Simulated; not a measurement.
Computed with an electronic-structure code, not measured. Plane-wave DFT: an element X is put into a periodic supercell of the crystal below and the atoms relax. X is one of the candidates, and is told by the neutral defect's formation energy over the elements (uncorrected), its moments where the run had spin, and its relaxed neighbours, eight at most.

```
cell
1.0
     0.0000    3.2848    3.2848
     3.2848    0.0000    3.2848
     3.2848    3.2848    0.0000
Te Pb
1 1
Direct
  0.0000 0.0000 0.0000
  0.5000 0.5000 0.5000
```

| quantity | value |
| --- | --- |
| host atoms in supercell | 32 |
| functional | PBE |
| wave cutoff | 420 eV |
| k mesh | 2, 2, 2 |
| k shift | 0.5, 0.5, 0.5 mesh steps |
| gaussian smearing | 0.02 eV |
| start displacement | 0 angstrom |
| electrons started on | no chosen atoms |
| candidate elements | Li, P, Mn, Fe, Sr, Bi |
| found formation energy | -2.495 eV |
| found largest move from host sites | 0.034 angstrom |

```json
{"supercell vector": "A", "supercell times a (host cell vectors)": "1", "supercell times b (host cell vectors)": "-3", "supercell times c (host cell vectors)": "1"}
{"supercell vector": "B", "supercell times a (host cell vectors)": "1", "supercell times b (host cell vectors)": "1", "supercell times c (host cell vectors)": "-3"}
{"supercell vector": "C", "supercell times a (host cell vectors)": "1", "supercell times b (host cell vectors)": "1", "supercell times c (host cell vectors)": "1"}
```

```csv
change element,change kind,change place a (host cell vectors),change place b (host cell vectors),change place c (host cell vectors)
X,on Pb,0.5,0.5,0.5
```

| found neighbour element | found neighbour distance (angstrom) |
| --- | --- |
| Te | 3.318 |
| Te | 3.318 |
| Te | 3.318 |
| Te | 3.318 |
| Te | 3.318 |
| Te | 3.318 |

Task: Which element is X?

Result: Sr.

Caveats: the atoms kept the symmetry of the start, so a distorted state could lie lower; the supercell is small.

Timing: 4 timed runs behind this (inputs of 2 to 32 atoms) took 0.77 to 14 s of wall time each, on 8 threads of Intel Xeon 6975P-C (Granite Rapids). Among them: PBE cell relaxation (2 atoms), 2 s; PBE single point (32 atoms), 5.5 s; PBE relaxation (32 atoms), 14 s. Launch command: `dft run input.yaml --threads 8 --pin off --max-ram 16384MiB --backend cpu --events-out ev --progress --plain --runs-dir out`. This isn't a like-for-like benchmark. The machines were shared, and the program was a development build.
